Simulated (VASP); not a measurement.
## ZrTiN2 under changes of volume

One of the cells (11.200 Å³/atom); the others are scaled copies at fixed shape and fractional positions:

```xyz
4
Lattice="1.5843 0.9147 5.1520 -1.5843 0.9147 5.1520 0.0000 -1.8294 5.1520" Properties=species:S:1:pos:R:3 pbc="T T T"
Zr    0.0000    0.0000    7.7281
Ti    0.0000    0.0000    0.0000
N     0.0000    0.0000    3.9618
N     0.0000    0.0000   11.4943
```

The cell comes from a database or a generator and needn't be the stable form of this composition.

```yaml
Program: VASP 6.6.1
Functional: PBE
Potentials_or_basis: VASP PAW PBE potentials, release 64 (Zr_sv, Ti_sv, N)
Cutoff: 520 eV
k_mesh: 10 × 10 × 10
Occupations: fermi-dirac, width 0.05 eV
Spin: no spin polarisation
```

```tsv
volume (Å³/atom)	energy over the lowest point (meV/atom)	pressure (GPa)	largest force (eV/Å)
10.321	24.25	15.1	0.063
10.541	7.91	8.6	0.119
10.760	0.00	2.8	0.170
11.200	6.13	-7.1	0.259
11.419	18.72	-11.4	0.298
11.639	?	?	?
```

**Question.** What does the run at 11.639 Å³/atom give?

**Answer.** Energy over the lowest point 36.82 meV/atom; pressure -15.2 GPa; largest force 0.334 eV/Å.

Worked out: A Birch-Murnaghan fit of order 3 (a polynomial in V^(-2/3)) to the other rows has its minimum at 10.88 Å³/atom with B0 = V·E''(V) = 258 GPa and B' = 4.1 at fixed shape and positions, which overstates the stiffness. It gives 36.93 meV/atom at 11.639 Å³/atom, against the run's 36.82, and -dE/dV = -15.2 GPa, against -15.2.

Energies are extrapolated to zero smearing.

Time and hardware: 6 timed runs behind this (PBE equation of state; inputs of 4 atoms) took 4.7 to 6.1 min of wall time each (median 5 min), on one MPI rank of Intel Xeon Platinum 8488C (Sapphire Rapids). Launch command: `mpirun -np 1 vasp_std > vasp.out`. The hosts were shared, so the times are rough.
